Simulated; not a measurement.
A plane-wave DFT run (scalar-relativistic PAW potentials unless the input names others): input and command.

```yaml
crystal:
  lattice:
    - [4.107361803, 0.0, 0.0]
    - [0.0, 4.107361803, 0.0]
    - [0.0, 0.0, 4.107361803]
  atoms:
    - { symbol: Ag, position: [0.5, 0.0, 0.5] }
    - { symbol: Ag, position: [0.0, 0.5, 0.5] }
    - { symbol: Ag, position: [0.5, 0.5, 0.0] }
    - { symbol: Au, position: [0.0, 0.0, 0.0] }
basis:
  ecutwfc: 500
kpoints:
  mp_grid: { grid: [10, 10, 10] }
hamiltonian:
  xc: r2scan
scf:
  max_iter: 100
output:
  forces: true
  eigenvalues: true
  stress: true
```

```bash
dft run input.yaml --threads 1 --pin off --max-ram 2560MiB --backend cpu --events-out ev --progress --plain --runs-dir out
```

Question: What will the program do with this input?

Answer: The program refuses it, because of no occupation method (scf.occupations: {"method": "gaussian", "width": 0.1} → not typed). With the sound run's settings it is accepted.

Abridged log:
```
Error: YAML parse error: `scf.occupations.method` is required: fixed only where the cell keeps a band gap throughout the run, explicit beside scf.occupations.values (under evaluate: without them), else a smearing such as fermi_dirac (scf.occupations.width is optional; its entry in the input reference gives the default)
```